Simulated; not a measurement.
**Zr: the effect of target pressure**

The system is Zr.

```
CELL_PARAMETERS angstrom
3.23200 0.00000 0.00000
-1.61600 2.79899 0.00000
0.00000 0.00000 5.14700
ATOMIC_POSITIONS crystal
Zr 0.66667 0.33333 0.75000
Zr 0.33333 0.66667 0.25000
```

Alike in all runs:

| Item | Value |
| --- | --- |
| Program | unnamed code |
| Task | relaxation of cell and atoms |
| Functional | r2SCAN |
| Potentials or basis | built-in PAW |
| Cutoff | 500 eV (not typed: the program's choice for these potentials) |
| k mesh | 9 × 9 × 5 |
| Occupations | fermi-dirac, width 0.05 eV |
| Spin | no spin polarisation |

Each run relaxes the cell or the atoms first.

| target pressure | relaxed volume (Å³/atom) |
| --- | --- |
| 0 GPa | 23.49 |
| 2 GPa | 23.02 |
| 5 GPa | 22.38 |
| 10 GPa | 21.46 |
| 20 GPa | 19.94 |
| 30 GPa | ? |

**Question.** What does the run with target pressure 30 GPa give?

**Answer.** Relaxed volume 18.72 Å³/atom.

Worked out: In Murnaghan's law V^(-B') rises as a straight line in P. The other rows fit best with B' = 2.6, V0 = 23.48 Å³/atom and B0 = 98 GPa, which gives 18.75 Å³/atom at 30 GPa, against the run's 18.72.

Caveats: the plane-wave basis is chosen anew once the cell has moved, so the energies of steps on either side of that aren't comparable; the PAW data sets come from PBE, with cores solved anew for the run's functional, which leaves a small shift of forces and pressure; the volume moved by over 15 % (some runs).

Timing: 6 timed runs behind this (r2SCAN cell relaxation; inputs of 2 atoms) took 8.3 to 16 s of wall time each (median 11 s), on 2 threads of Arm Neoverse V2. Launch command: `dft run input.yaml --threads 2 --pin off --max-ram 5632MiB --backend cpu --events-out ev --progress --plain --runs-dir out`. The hosts were shared with other jobs. The program was a development build.
